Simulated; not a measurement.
**SrC$_{2}$: frozen-core PAW against all-electron methods**

```xyz
6
Lattice="3.5227 -2.2340 0.0000 3.5227 2.2340 0.0000 -2.2747 0.0000 7.3392" Properties=species:S:1:pos:R:3 pbc="T T T"
Sr    2.9541   -1.4150    1.8348
Sr    1.8168    1.4150    5.5044
C     1.8199    0.7372    0.4477
C     4.0883    0.7372    3.2219
C     2.9509   -0.7372    6.8915
C     0.6826   -0.7372    4.1173
```

Atom numbers follow the list: Sr1, Sr2, C3, C4, C5, C6.

The conventional cell has a = 7.045 Å, b = 4.468 Å, c = 7.684 Å, α = 90.00°, β = 107.22°, γ = 90.00°. Sr (atom 1) is surrounded by 8 C at 2.76 to 3.03 Å. C (atom 3) has 1 C at 1.18 Å as nearest neighbours.

The geometry is COD entry 1522127, unchecked; take it as a test cell.

Methods: DFT, PBE, PAW with the program's default frozen-core files, scalar-relativistic; DFT, PBE, all-electron PAW with datasets made for the crystal, scalar-relativistic; DFT, PBE, all-electron LAPW, scalar-relativistic.

For PAW: a Γ-centred 8×8×4 k mesh, Fermi–Dirac smearing of 0.08 eV, cutoff 420 eV, no spin polarisation. The crystal-made all-electron datasets (AE datasets) take a cutoff of 840 eV at this cell. LAPW targets a basis error of 1 meV/atom. The runs share mesh, smearing and spin set-up. Plane-wave (PAW) pressures include the program's estimate of the Pulay term.

Stress and pressure are positive in compression.

Levels count from the top of the valence band.

| quantity | PAW | AE datasets | LAPW |
| --- | --- | --- | --- |
| pressure (GPa) | 8.22 | 8.19 | 8.19 |
| stress xx (GPa) | 0.43 | 0.43 | 0.43 |
| stress yy (GPa) | 8.69 | 8.66 | 8.66 |
| stress zz (GPa) | 15.54 | 15.48 | 15.49 |
| stress xz (GPa) | 1.33 | 1.33 | 1.33 |
| force on Sr1, y (eV/Å) | 0.142 | 0.143 | 0.143 |
| force on C3, z (eV/Å) | 5.709 | 5.688 | 5.688 |
| band gap (eV) | 2.437 | 2.440 | 2.440 |
| highest filled level at Γ (eV) | -0.094 | -0.094 | -0.094 |
| lowest empty level at Γ (eV) | 3.704 | 3.707 | 3.707 |
| highest filled level at Y2 (eV) | -0.260 | -0.260 | -0.260 |
| lowest empty level at Y2 (eV) | 2.437 | 2.440 | 2.440 |
| highest filled level at D2 (eV) | -0.260 | -0.260 | -0.260 |
| lowest empty level at D2 (eV) | 4.624 | 4.627 | 4.627 |

PAW's pressure differs from the LAPW value by +0.02 GPa.

Cost: 3 timed runs behind this (inputs of 6 atoms) needed 54 s to 7.1 min of wall time each, on 2 threads (processor not recorded). The program was a development build.
